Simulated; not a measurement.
# CrF3: the cost of one run

Program: an electronic-structure code. Level of theory: reference: DFT PBE+U, plane waves, PAW, scalar-relativistic, collinear spin. These are calculated values, not measurements.

1 further run of the same task is left out (it didn't finish).

## (1) Starting point

It takes space group R-3c (No. 167, trigonal). Conventional cell: a = 5.018 Å, b = 5.018 Å, c = 13.298 Å, α = 90.00°, β = 90.00°, γ = 120.00°. Around Cr (site symmetry -3) lie 6 F at 1.91 Å. F (site symmetry 2) has 2 Cr at 1.91 Å as nearest neighbours.

Coordinates:

```
CELL_PARAMETERS angstrom
2.50888 1.44850 4.43253
-2.50888 1.44850 4.43253
0.00000 -2.89701 4.43253
ATOMIC_POSITIONS crystal
Cr 0.00000 0.00000 0.00000
Cr 0.50000 0.50000 0.50000
F 0.86530 0.63470 0.25000
F 0.25000 0.86530 0.63470
F 0.63470 0.25000 0.86530
F 0.13470 0.36530 0.75000
F 0.75000 0.13470 0.36530
F 0.36530 0.75000 0.13470
```

## (2) Baseline

File input.yaml:

```yaml
crystal:
  lattice:
    - [2.50888376, 1.44850388, 4.43252735]
    - [-2.50888376, 1.44850388, 4.43252735]
    - [0.0, -2.89700777, 4.43252735]
  atoms:
    - { symbol: Cr, position: [0.0, 0.0, 0.0], spin: 2.4 }
    - { symbol: Cr, position: [0.5, 0.5, 0.5], spin: -2.4 }
    - { symbol: F, position: [0.8653, 0.6347, 0.25] }
    - { symbol: F, position: [0.25, 0.8653, 0.6347] }
    - { symbol: F, position: [0.6347, 0.25, 0.8653] }
    - { symbol: F, position: [0.1347, 0.3653, 0.75] }
    - { symbol: F, position: [0.75, 0.1347, 0.3653] }
    - { symbol: F, position: [0.3653, 0.75, 0.1347] }
kpoints:
  mp_grid: { grid: [4, 4, 4], shift: [0, 0, 0] }
magnetization:
  spin_polarized: true
scf:
  occupations: { method: cold, width: 0.0593 }
hamiltonian:
  pseudopotentials: { kind: paw }
  xc: pbe
  hubbard:
    projectors: all-electron-ortho-atomic
    sites: [{ species: Cr, l: d, u_eff: 2.3 }]
basis:
  ecutwfc: 420
output:
  forces: true
  stress: true
  eigenvalues: true
```

Launch:

```sh
$ dft run input.yaml --threads 1 --pin off --max-ram 2560MiB --backend cpu --events-out ev --progress --plain --runs-dir out
```

**Question.** How long does this run take on 1 thread of Intel Xeon 6975P-C (Granite Rapids), shared host, and how much memory does it need?

About 13 s, with a peak of 0.56 GiB.
